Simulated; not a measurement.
# Structure relaxation of Al3Ni2

These are results of DFT PBE, scalar-relativistic, plane waves, PAW, not measurements. Cutoff 420 eV, Γ-centred k mesh, Gaussian smearing, no spin polarisation in the final step.

The start is a database structure of Al3Ni2, space group P-3m1 (No. 164).

```yaml
crystal:
  lattice:
    - [3.99420, 0.00000, 0.00000]
    - [-1.99710, 3.45907, 0.00000]
    - [0.00000, 0.00000, 4.88086]
  atoms:
    - { symbol: Al, position: [0.00000, 0.00000, 0.00000] }
    - { symbol: Al, position: [0.33333, 0.66667, 0.64808] }
    - { symbol: Al, position: [0.66667, 0.33333, 0.35192] }
    - { symbol: Ni, position: [0.33333, 0.66667, 0.14657] }
    - { symbol: Ni, position: [0.66667, 0.33333, 0.85343] }
```

Steps on the 6×6×4 mesh (5 atoms). 4 of 4 steps are shown, and the free energy counts from the last. Trial steps that were taken back and renewals of the plane-wave basis can be among the rows.

```tsv
step	ΔF (meV/atom)	V (Å³/atom)	P (GPa)	largest force component (eV/Å)
1	6.7	13.49	4.24	0.082
2	1.3	13.74	1.57	0.061
3	0.2	13.89	0.07	0.012
4	0.0	13.89	0.09	0.011
```

A final relaxation ran on a 12×12×8 mesh. The relaxed crystal, P-3m1 (No. 164):

```cif
data_structure
_symmetry_space_group_name_H-M 'P-3m1'
_symmetry_Int_Tables_number 164
_cell_length_a 4.0430
_cell_length_b 4.0430
_cell_length_c 4.9050
_cell_angle_alpha 90.000
_cell_angle_beta 90.000
_cell_angle_gamma 120.000
_cell_volume 69.43
loop_
_atom_site_label
_atom_site_type_symbol
_atom_site_symmetry_multiplicity
_atom_site_Wyckoff_symbol
_atom_site_fract_x
_atom_site_fract_y
_atom_site_fract_z
_atom_site_occupancy
Al1 Al 1 a 0.00000 0.00000 0.00000 1
Al2 Al 2 d 0.33333 0.66667 0.64756 1
Ni1 Ni 2 d 0.33333 0.66667 0.14648 1
```

| Quantity | Value |
| --- | --- |
| Volume per atom | 13.89 Å³ |
| Density | 4.74 g/cm³ |
| Energy over the elements | -0.61 eV/atom |
| Gap on the 12×12×8 mesh | 0 eV (a metal) |

The zero of energy is the elements' standard structures at the same level; no fitted shifts are applied.

The final run used a 12×12×8 mesh on its 5-atom cell and 0.10 eV smearing. For metals, differences of a few meV/atom aren't resolved.

Symmetry constrained the relaxation, so the result can be a saddle point.

Cost: 3 runs of about 1.1 core-minutes in all, on Intel Xeon Platinum 8488C (Sapphire Rapids) (shared hosts).